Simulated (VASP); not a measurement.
Runs of VASP 6.6.1 on BPO4. Symmetry: I-4, No. 82, tetragonal system. The conventional cell has a = 4.332 Å, b = 4.332 Å, c = 6.640 Å, α = 90.00°, β = 90.00°, γ = 90.00°. P (site symmetry -4) is surrounded by 4 O at 1.54 Å. Around O (site symmetry 1) lie 1 B at 1.44 Å and 1 P at 1.54 Å. B (site symmetry -4) is surrounded by 4 O at 1.44 Å. 

```csv
level,gap on the mesh (eV),pressure (GPa),relaxed volume (Å³/atom),largest force (eV/Å)
vdW-DF2,(a),0.1,10.89,-
RPBE+D3(BJ),7.65,0.0,10.22,0.01
PBEsol+D4,7.39,-0.1,10.45,0.01
vdW-DF,7.32,0.0,(c),0.01
PBEsol+rVV10,7.32,0.0,10.52,0.01
vdW-DF-cx,(b),0.0,10.46,-
optB88-vdW,7.39,0.1,10.46,-
RPBE+D3,7.49,0.0,10.69,-
```

Alike in all rows: task relaxation of cell and atoms; potentials or basis VASP PAW PBE potentials, release 64 (P, O, B); no spin polarisation; cell relaxed; k mesh 9 × 9 × 9; cutoff (eV) 600; smearing fermi-dirac 0.05 eV.

Question: Fill in the values left out.

Answer: (a) 7.04; (b) 7.48; (c) 10.88.

Caveats: the PAW data sets were made with another functional, which shifts forces and pressure a little; an odd mesh through Γ misses points on the zone boundary, where band edges often lie.

Runs at the PBE level aren't shown here.

Cost: 8 timed runs behind this (inputs of 6 atoms) took 26 to 45 min of wall time each (median 34 min), on one MPI rank of AMD EPYC 7R13 (Zen 3) or AMD EPYC 7R43 (Zen 3). Among them: optB88-vdW cell relaxation, 26 min; PBEsol+D4 cell relaxation, 28 min; RPBE+D3(BJ) cell relaxation, 36 min; vdW-DF2 cell relaxation, 45 min. This isn't a like-for-like benchmark. The hosts were shared with other jobs.
